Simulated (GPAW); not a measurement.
MoS2:

```xyz
6
Lattice="3.1690 0.0000 0.0000 -1.5845 2.7444 0.0000 0.0000 0.0000 12.3240" Properties=species:S:1:pos:R:3 pbc="T T T"
Mo    1.5845    0.9148    9.2430
Mo    0.0000    1.8296    3.0810
S     1.5845    0.9148    4.6461
S     0.0000    1.8296   10.8081
S     1.5845    0.9148    1.5159
S     0.0000    1.8296    7.6779
```

- Program: GPAW 26.7.0
- Task: relaxation of cell and atoms
- Functional: BP86
- Dispersion: D3(BJ)
- Potentials or basis: PAW data sets generated in the run's folder for this functional
- Cutoff: 600 eV
- Basis: pw
- k mesh: 6 × 6 × 2
- Occupations: fermi-dirac, width 0.05 eV
- Spin: no spin polarisation

At the start: pressure -5.4 GPa; volume 17.86 Å³/atom.

Problem. Where does the relaxation end?

Solution. Over 11 steps the energy falls by 34.2 meV/atom and the volume is 16.15 Å³/atom (-9.6 %); space group P6_3/mmc (No. 194, to 0.05 Å).

Step by step:
| step | energy change (eV) | largest force (eV/Å) | pressure (GPa) | volume (Å³) |
| --- | --- | --- | --- | --- |
| 1 | 0.0000 | 0.0191 | -5.42 | 107.18 |
| 2 | -0.0144 | 0.0562 | -4.81 | 106.72 |
| 3 | -0.0782 | 0.5508 | 0.03 | 102.89 |
| 4 | -0.0948 | 0.5306 | 0.60 | 101.92 |
| 5 | -0.1402 | 0.1641 | 1.22 | 98.63 |
| 6 | -0.1468 | 0.0253 | 0.49 | 98.55 |
| 7 | -0.1560 | 0.1343 | -0.54 | 98.53 |
| 8 | -0.1689 | 0.2639 | -1.38 | 98.29 |
| 9 | -0.1881 | 0.3374 | -1.84 | 97.62 |
| 10 | -0.2003 | 0.2312 | -1.32 | 97.11 |
| 11 | -0.2052 | 0.0518 | -0.39 | 96.92 |

Final structure:
```cif
data_structure
_symmetry_space_group_name_H-M 'P 1'
_symmetry_Int_Tables_number 1
_cell_length_a 3.1192
_cell_length_b 3.1192
_cell_length_c 11.5029
_cell_angle_alpha 90.000
_cell_angle_beta 90.000
_cell_angle_gamma 120.000
_cell_volume 96.92
loop_
_atom_site_label
_atom_site_type_symbol
_atom_site_fract_x
_atom_site_fract_y
_atom_site_fract_z
_atom_site_occupancy
Mo1 Mo 0.66667 0.33333 0.75000 1
Mo2 Mo 0.33333 0.66667 0.25000 1
S1 S 0.66667 0.33333 0.38629 1
S2 S 0.33333 0.66667 0.88629 1
S3 S 0.66667 0.33333 0.11371 1
S4 S 0.33333 0.66667 0.61371 1
```

Caveat: the k mesh is coarse; the real-space grid changes only in steps as the cell moves.

Cost: the BP86+D3(BJ) cell relaxation behind this (6 atoms in its input) took 9.2 min of wall time on one thread of Arm Neoverse V1. The host was shared, so the time is rough.
